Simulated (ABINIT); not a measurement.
# In2Pt (Damiaoite) in ABINIT: convergence with smearing width

Input of the first run (smearing width 0.272 eV); the others differ in this setting and in those tied to it:

Contents of run.abi:

```
# Pseudopotentials
pp_dirpath "./"
pseudos "Pt.LDA_PW-JTH.xml, In.LDA_PW-JTH.xml"

# Structure
acell 3*1.0
rprim
     0.0000000000     6.0131085286     6.0131085286
     6.0131085286     0.0000000000     6.0131085286
     6.0131085286     6.0131085286     0.0000000000
ntypat 2
znucl 78 49
natom 3
typat 1 2 2
xred
     0.0000000000     0.0000000000     0.0000000000
     0.7500000000     0.7500000000     0.7500000000
     0.2500000000     0.2500000000     0.2500000000

# Plane-wave basis
ecut 22.0
pawecutdg 44.0
pawxcdev 0

# k points
kptopt 1
ngkpt 7 7 7
nshiftk 1
shiftk 0.0 0.0 0.0

# Exchange and correlation
ixc 11

# Bands and occupations
nband 22
occopt 6
tsmear 0.272 eV

# SCF cycle
nstep 100
tolvrs 1.0e-9

# Output
iomode 3
prtwf 0
prtden 0
prteig 0
prtebands 0
enunit 1
```

Potentials or basis: JTH PAW LDA v2.0.

The run is started by

```bash
$ abinit run.abi > log 2>&1
```

Hardware: 1 thread of Arm Neoverse V2, on a shared host.

```tsv
smearing width	energy less the tightest run (meV/atom)	pressure (GPa)	SCF cycles	CPU time (s)	peak memory (GiB)
0.272 eV	-1.39	5.22	19	50	0.15
0.2 eV	-0.79	5.28	19	50	0.15
0.136 eV	-0.56	5.34	18	47	0.15
0.1 eV	-0.59	5.36	18	48	0.15
0.05 eV	-0.33	5.34	17	45	0.15
0.025 eV	-0.12	5.34	18	47	0.15
0.01 eV	0.00	5.34	18	48	0.15
```

Against the tightest run, the energy stays within 1 meV/atom from 0.2 eV on; the pressure stays within 0.1 GPa from 0.2 eV on. Narrower smearing needs a denser k mesh, so at a fixed mesh the narrowest width isn't the most accurate. The tightest run that finished is the yardstick and may itself not be fully converged.

Caveat, for the tightest run too: the PAW data sets were made with another functional, which shifts forces and pressure a little. The run has no spin-orbit coupling, so splittings on Pt are missing.
